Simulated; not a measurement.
Runs of the program on CsI. Symmetry: Pm-3m, No. 221, cubic system. The conventional cell has a = 4.567 Å, b = 4.567 Å, c = 4.567 Å, α = 90.00°, β = 90.00°, γ = 90.00°. Cs (site symmetry m-3m) has 8 I at 3.95 Å as nearest neighbours. I (site symmetry m-3m) has 8 Cs at 3.95 Å as nearest neighbours.

```tsv
task	level	potentials or basis	cell	k mesh	cutoff (eV)	smearing	basis error allowed	gap on the mesh (eV)	pressure (GPa)	relaxed volume (Å³/atom)
band structure	PBEsol	all-electron LAPW, scalar-relativistic	as given	6 × 6 × 6	91	fermi-dirac 0.05 eV	0.001 eV/atom	(a)	-0.5	-
band structure	r2SCAN	all-electron LAPW, scalar-relativistic	as given	6 × 6 × 6	90	fermi-dirac 0.05 eV	0.001 eV/atom	(b)	(c)	-
Born charges and dielectric tensor	LDA	all-electron PAW datasets made for the crystal	as given	6 × 6 × 6	200	fixed	-	3.53	-	-
elastic constants	PBEsol	all-electron LAPW, scalar-relativistic	as given	5 × 5 × 5	97	fermi-dirac 0.05 eV	0.001 eV/atom	(d)	-0.4	-
relaxation of cell and atoms	revPBE	all-electron LAPW, scalar-relativistic	relaxed	6 × 6 × 6	-	fermi-dirac 0.05 eV	0.001 eV/atom	3.67	0.0	55.91
relaxation of cell and atoms	PBEsol	all-electron LAPW, scalar-relativistic	relaxed	6 × 6 × 6	-	fermi-dirac 0.05 eV	0.001 eV/atom	3.85	0.0	45.68
```

Alike in all rows: no spin polarisation.

Task: Fill in the values left out.

Result: (a) 3.72; (b) 4.62; (c) 0.4; (d) 3.76.

Caveats: spin-orbit coupling is left out, which moves the levels of the heavy elements; the program warned that the printed levels may be off, so bands, gaps and densities of states are rough (some runs); an odd mesh through Γ misses points on the zone boundary, where band edges often lie (some runs); the volume moved by over 15 % (some runs); the volume moved by +17 % from the deposited cell, more than functionals usually miss (some runs).

A k mesh can miss the band edges, and the runs leave out spin-orbit coupling on Cs, I.

The runs don't all hold the same shells in valence.

Runs at the PBE level aren't shown here.

Timing: 6 timed runs behind this (inputs of 2 atoms) took 19 s to 2 min of wall time each (median 31 s), on one thread of Intel Xeon at 2.5 GHz (Skylake/Cascade Lake). Among them: r2SCAN band structure, 19 s; PBEsol band structure, 20 s; PBEsol cell relaxation, 27 s; revPBE cell relaxation, 35 s; PBEsol elastic-constant run, 53 s. Launch command: `dft run input.yaml --threads 1 --pin off --max-ram 3072MiB --backend cpu --events-out ev --progress --plain --runs-dir out`. Each time covers all that its run computed. The hosts were shared with other jobs. The program was a development build.
